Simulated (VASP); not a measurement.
Crystal: ZrO2.

```
Zr O
1.0
     5.14870    0.00000    0.00000
     0.00000    5.20230    0.00000
    -0.84776    0.00000    5.25516
Zr O
4 8
Direct
  0.27620 0.46030 0.70900
  0.72380 0.96030 0.79100
  0.72380 0.53970 0.29100
  0.27620 0.03970 0.20900
  0.06940 0.16850 0.84630
  0.93060 0.66850 0.65370
  0.93060 0.83150 0.15370
  0.06940 0.33150 0.34630
  0.44900 0.74410 0.97920
  0.55100 0.24410 0.52080
  0.55100 0.25590 0.02080
  0.44900 0.75590 0.47920
```

Base run:

```yaml
Program: VASP 6.6.1
Functional: PBE
Potentials_or_basis: VASP PAW PBE potentials, release 64 (Zr_sv, O)
Cutoff: 520 eV
k_mesh: 5 × 5 × 5
Occupations: gaussian, width 0.011 eV
Spin: no spin polarisation
```

Its results: band gap on the k mesh 3.69 eV, indirect (least direct gap 3.74 eV); pressure 5.3 GPa; largest force 0.139 eV/Å.

The run is repeated on the same cell with these changes: functional from PBE to revPBE; occupations from gaussian, width 0.011 eV to fermi-dirac, width 0.05 eV. What comes out?

Band gap on the k mesh 3.73 eV, indirect (least direct gap 3.78 eV); pressure 8.3 GPa; largest force 0.150 eV/Å.

Caveats: an odd mesh through Γ misses points on the zone boundary, where band edges often lie (some runs); the PAW data sets were made with another functional, which shifts forces and pressure a little (some runs).

Wall time of the runs with 12 atoms in the input: PBE single point, 3.3 min; revPBE band structure, 8.4 min. They ran on one MPI rank of AMD EPYC 9R45 (Zen 5). Launch command: `mpirun -np 1 vasp_std > vasp.out`. The times give a sense of scale, and aren't a controlled comparison. The hosts were shared with other jobs.
